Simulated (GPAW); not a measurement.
Wanted: an ASE script for a GPAW 26.7.0 run.

```yaml
Task: relaxation of cell and atoms
Functional: PBEsol
Potentials_or_basis: PAW data sets generated in the run's folder for this functional
Cutoff: 600 eV
Basis: pw
k_mesh: 9 × 9 × 9
Occupations: fermi-dirac, width 0.05 eV
Spin: no spin polarisation
Maxiter: 150
Optimizer: BFGS
Fmax: 0.02 eV/Å
Max_steps: 60
Convergence: density=1e-05 forces=0.0001
```

AlRu:

```
CELL_PARAMETERS angstrom
2.99160 0.00000 0.00000
0.00000 2.99160 0.00000
0.00000 0.00000 2.99160
ATOMIC_POSITIONS crystal
Ru 0.50000 0.50000 0.50000
Al 0.00000 0.00000 0.00000
```

One way to write it, as run:

run.py

```python
from ase import Atoms
from ase.filters import FrechetCellFilter
from ase.io import write
from ase.optimize import BFGS
from gpaw import GPAW, PW, setup_paths

setup_paths.insert(0, '.')

atoms = Atoms(['Ru', 'Al'],
              cell=[[2.9916, 0.0, 0.0],
                    [0.0, 2.9916, 0.0],
                    [0.0, 0.0, 2.9916]],
              scaled_positions=[[0.5, 0.5, 0.5],
                                [0.0, 0.0, 0.0]],
              pbc=True)

calc = GPAW(mode=PW(600),
            xc='PBEsol',
            kpts={'size': (9, 9, 9), 'gamma': True},
            occupations={'name': 'fermi-dirac', 'width': 0.05},
            nbands=20,
            convergence={'density': 1e-05, 'forces': 0.0001},
            maxiter=150,
            txt='gpaw.txt')
atoms.calc = calc
opt = BFGS(FrechetCellFilter(atoms), trajectory='relax.traj', logfile='-')
done = opt.run(fmax=0.02, steps=60)
calc.write('gs.gpw')
write('result.traj', atoms)
print('Converged:', done)
print('Cell:', atoms.cell.cellpar().round(4))
print('Volume:', round(atoms.get_volume(), 4))
print(atoms.get_scaled_positions().round(5))
```

Potentials or basis: PAW data sets generated in the run's folder for this functional, pw.

Launch:

```sh
$ gpaw-setup -f PBEsol Al Ru
$ OMP_NUM_THREADS=1 python run.py
```

Results of the run:

```json
{
  "Relaxed volume": "13.22 Å³/atom",
  "Relaxed cell": "a = 2.979 Å, b = 2.979 Å, c = 2.979 Å, α = 90.00°, β = 90.00°, γ = 90.00°",
  "Space group after relaxing (to 0.05 Å)": "Pm-3m (No. 221)",
  "Energy gained by relaxing": "1.2 meV/atom",
  "Ionic steps": "3",
  "Pressure after relaxing": "0.0 GPa",
  "Band gap on the k mesh": "none (metal or under the smearing width)"
}
```

Caveat: the real-space grid changes only in steps as the cell moves.

Run time: 29 s on 1 thread of Intel(R) Xeon(R) Platinum 8488C (Sapphire Rapids), with other jobs on the host, peak memory 0.17 GiB.
